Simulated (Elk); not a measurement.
Crystal: MgSe.

```xyz
2
Lattice="0.0000 2.7255 2.7255 2.7255 0.0000 2.7255 2.7255 2.7255 0.0000" Properties=species:S:1:pos:R:3 pbc="T T T"
Se    2.7255    2.7255    2.7255
Mg    0.0000    0.0000    0.0000
```

Base run:

* Program: Elk 11.2.3 (patched build)
* Functional: LDA
* Potentials or basis: APW+lo
* rgkmax: 8
* k mesh: 8 × 8 × 8
* Occupations: fermi-dirac, width 0.05 eV
* Spin: no spin polarisation

Its results: band gap on the k mesh 1.66 eV, indirect (least direct gap 2.38 eV).

Task: The run is repeated on the same cell with these changes: functional from LDA to TB-mBJ. What comes out?

Result: Band gap on the k mesh 2.89 eV, indirect (least direct gap 3.95 eV).

Caveats: this is a model potential without an energy functional, so only levels have meaning (some runs).

Wall times with 2 atoms in the input: LDA band structure, 6.3 s; TB-mBJ band structure, 27 s. They ran on 4 threads of AMD EPYC 7R13 (Zen 3). Each time covers all that its run computed. The hosts were shared, so the times are rough.
